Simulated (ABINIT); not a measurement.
# Li2Se in ABINIT: the effect of functional

The system is Li2Se.

```
Se Li
1.0
     0.00000    3.00250    3.00250
     3.00250    0.00000    3.00250
     3.00250    3.00250    0.00000
Se Li
1 2
Cartesian
  0.0000 0.0000 0.0000
  4.5038 4.5038 4.5038
  1.5012 1.5012 1.5012
```

Alike in all runs:

- Program: ABINIT 10.8.3 (patched build)
- Task: band structure
- k mesh: 8 × 8 × 8
- Occupations: fermi-dirac, width 0.05 eV
- Spin: no spin polarisation

```tsv
functional	potentials or basis	cutoff	gap on the mesh (eV)
PBEsol	PseudoDojo NC SR PBEsol v0.4.1 standard	1170 eV	2.84
LDA	JTH PAW LDA v2.0	408 eV	2.80
r2SCAN	JTH PAW PBE v2.0	490 eV	3.46
TB-mBJ	JTH PAW LDA v2.0	490 eV	?
```

Problem. What does the run with functional TB-mBJ give?

Solution. gap on the mesh 4.28 eV.

Caveats: the constant c of TB-mBJ comes from the pseudo density here, which moves gaps by up to 0.3 eV between sets of potentials (some runs).

The runs don't all hold the same shells in valence.

Time and hardware: 4 timed runs behind this (inputs of 3 atoms) needed 13 s to 1.7 min of wall time each, on 4 MPI ranks of AMD EPYC 7R43 (Zen 3). Of these: LDA band structure, 13 s; TB-mBJ band structure, 1.7 min. This isn't a like-for-like benchmark. The hosts were shared with other jobs.
